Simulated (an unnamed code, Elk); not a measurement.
## LiH: computed DOS

```cif
data_structure
_symmetry_space_group_name_H-M 'Fm-3m'
_symmetry_Int_Tables_number 225
_cell_length_a 4.0650
_cell_length_b 4.0650
_cell_length_c 4.0650
_cell_angle_alpha 90.000
_cell_angle_beta 90.000
_cell_angle_gamma 90.000
_cell_volume 67.17
loop_
_atom_site_label
_atom_site_type_symbol
_atom_site_symmetry_multiplicity
_atom_site_Wyckoff_symbol
_atom_site_fract_x
_atom_site_fract_y
_atom_site_fract_z
_atom_site_occupancy
Li1 Li 4 a 0.00000 0.00000 0.00000 1
H1 H 4 b 0.50000 0.00000 0.00000 1
```

The runs use the primitive cell with vectors (0.000, 2.033, 2.033), (2.033, 0.000, 2.033), (2.033, 2.033, 0.000) Å, to which the k mesh refers.

The cell is COD entry 1010896, as deposited and not checked against the literature; nothing was relaxed. It differs from other determinations.

Method: DFT, TB-mBJ exchange potential with LDA correlation, all-electron APW+lo, Dirac cores, scalar-relativistic bands in Elk 11.2.3 with local patches.

Numerical set-up: a Γ-centred 10×10×10 k mesh, Fermi–Dirac smearing of 0.0136 eV, R·Kmax = 8 on the mean sphere radius, lmax = 10, no spin polarisation; the unnamed code's LAPW agrees with Elk's plain run of this crystal within 0.15 eV in the gap (where the two part, Elk's levels and gaps are left out).

States per eV and cell, averaged over 0.4 eV, from -4.5 to 0.3 eV, with energies (bin centres) from the valence-band top; empty bins are left out. The partial columns, the largest 3 alone, are parts inside the muffin-tin spheres by angular momentum, or the part between the spheres (interstitial), summed over atoms of an element.

| E (eV) | total | interstitial | H s | Li p |
| --- | --- | --- | --- | --- |
| -4.4 | 0.06 | 0.03 | 0.02 | 0.00 |
| -4.0 | 0.15 | 0.09 | 0.05 | 0.00 |
| -3.6 | 0.22 | 0.12 | 0.08 | 0.00 |
| -3.3 | 0.28 | 0.15 | 0.11 | 0.01 |
| -2.9 | 0.35 | 0.19 | 0.14 | 0.01 |
| -2.5 | 0.44 | 0.23 | 0.18 | 0.02 |
| -2.1 | 0.59 | 0.30 | 0.25 | 0.03 |
| -1.7 | 0.72 | 0.35 | 0.32 | 0.04 |
| -1.3 | 0.70 | 0.33 | 0.32 | 0.03 |
| -0.9 | 0.68 | 0.31 | 0.33 | 0.03 |
| -0.6 | 0.67 | 0.29 | 0.35 | 0.02 |
| -0.2 | 0.33 | 0.14 | 0.18 | 0.01 |
| 0.2 | 0.01 | 0.00 | 0.00 | 0.00 |

(1) Which of the resolved shells contributes most in the top eV of the valence band?

Results:

(1) H s, with 52 % of all states there; Li p follows with 3 %.

Wall-clock with 2 atoms in the input: unnamed code, 3.8 s on one thread (processor not recorded). The unnamed code was a development build.
